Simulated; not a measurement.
# TaP: the cost of one run

Method: DFT PBE, scalar-relativistic, plane waves, PAW.

## 1. The starting structure

The structure is tetragonal, space group I4_1md (No. 109). Conventional cell: a = 3.325 Å, b = 3.325 Å, c = 11.401 Å, α = 90.00°, β = 90.00°, γ = 90.00°. Around Ta (site symmetry 2mm) lie 6 P at 2.53 to 2.54 Å. Around P (site symmetry 2mm) lie 6 Ta at 2.53 to 2.54 Å.

Coordinates:

```cif
data_structure
_symmetry_space_group_name_H-M 'P 1'
_symmetry_Int_Tables_number 1
_cell_length_a 6.1665
_cell_length_b 6.1665
_cell_length_c 6.1665
_cell_angle_alpha 148.719
_cell_angle_beta 148.719
_cell_angle_gamma 44.825
_cell_volume 63.02
loop_
_atom_site_label
_atom_site_type_symbol
_atom_site_fract_x
_atom_site_fract_y
_atom_site_fract_z
_atom_site_occupancy
Ta1 Ta 0.74958 0.24958 0.50000 1
Ta2 Ta 0.99958 0.99958 0.00000 1
P1 P 0.16642 0.66642 0.50000 1
P2 P 0.41642 0.41642 0.00000 1
```

## 2. First run, at the start cell

input.yaml reads:

```yaml
crystal:
  lattice:
    - [-1.6624996, 1.6624996, 5.70069652]
    - [1.6624996, -1.6624996, 5.70069652]
    - [1.6624996, 1.6624996, -5.70069652]
  atoms:
    - { symbol: Ta, position: [0.74958442, 0.24958442, 0.5] }
    - { symbol: Ta, position: [0.99958442, 0.99958442, 0.0] }
    - { symbol: P, position: [0.16641757, 0.66641757, 0.5] }
    - { symbol: P, position: [0.41641757, 0.41641757, 0.0] }
basis:
  ecutwfc: 420
  ecutrho_ratio: 4
kpoints:
  mp_grid: { grid: [16, 16, 16] }
hamiltonian:
  xc: pbe
  pseudopotentials: { kind: paw, frozen_core: stored }
scf:
  occupations: { method: gaussian, width: 0.05 }
output:
  forces: true
  stress: true
  eigenvalues: true
relax:
  f_tol: 0.01
  max_steps: 60
  cell: { stress_tol: 0.04 }
```

On the command line:

```bash
$ dft run input.yaml --threads 1 --pin off --max-ram 2560MiB --backend cpu --events-out ev --progress --plain --runs-dir out
```

**Question.** How long does this run take on 1 thread of Arm Neoverse N1, shared host, and how much memory does it need?

About 8.3 min, with a peak of 0.73 GiB.
